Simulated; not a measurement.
Runs of the program on BaFeO3. Symmetry: Pm-3m, No. 221, cubic system. Conventional cell: a = 4.020 Å, b = 4.020 Å, c = 4.020 Å, α = 90.00°, β = 90.00°, γ = 90.00°. Ba (site symmetry m-3m) has 12 O at 2.84 Å as nearest neighbours. Fe (site symmetry m-3m) has 6 O at 2.01 Å as nearest neighbours. Around O (site symmetry 4/mmm) lie 2 Fe at 2.01 Å.

```tsv
task	level	spin	cell	cutoff (eV)	points for each segment of the path	gap on the mesh (eV)	pressure (GPa)	moment (μB)	relaxed volume (Å³/atom)
band structure	r2SCAN	collinear, ferromagnetic start	as given	500	14	none	-8.5	(a)	-
band structure	LDA	collinear, ferromagnetic start	as given	420	14	none	-17.3	3.83	-
band structure	PBEsol	non-collinear, ferromagnetic start, SOC	as given	420	14	none	(b)	3.86	-
relaxation of cell and atoms	r2SCAN	collinear, ferromagnetic start	relaxed	500	-	none	0.0	3.99	12.22
relaxation of cell and atoms	LDA	collinear, ferromagnetic start	relaxed	420	-	none	0.0	3.21	11.27
```

Alike in all rows: potentials or basis built-in PAW; k mesh 7 × 7 × 7; smearing fermi-dirac 0.05 eV.

Task: Fill in the values left out.

Result: (a) 4.00; (b) -12.3.

Caveats: a cell with one magnetic atom can't hold antiferromagnetic order, which such compounds often take; semilocal functionals often make such compounds metallic where correlation or magnetic order opens a gap, which also shifts bond lengths; the PAW data sets come from PBE, with cores solved anew for the run's functional, which leaves a small shift of forces and pressure; the magnetic or orbital state may not be the lowest (some runs); spin-orbit coupling is left out, which moves the levels of the heavy elements (some runs); the plane-wave basis is chosen anew once the cell has moved, so the energies of steps on either side of that aren't comparable (some runs); the thresholds are loose for stress (some runs).

A k mesh can miss the band edges, and rows without SOC leave out spin-orbit coupling on Ba.

A gap of «none» marks a metal or a gap under the smearing width.

Wall times with 5 atoms in the input: r2SCAN band structure, 8.8 s on 2 threads; LDA cell relaxation, 15 s on 2 threads; LDA band structure, 19 s on one thread; PBEsol band structure with spin-orbit coupling, 32 s on 2 threads; r2SCAN cell relaxation, 63 s on one thread. They ran on Intel Xeon 6975P-C (Granite Rapids) or Intel Xeon at 2.3 GHz. Launch command of the longest: `dft run input.yaml --threads 1 --pin off --max-ram 3584MiB --backend cpu --events-out ev --progress --plain --runs-dir out`. This isn't a like-for-like benchmark. The hosts were shared with other jobs. The program was a development build.
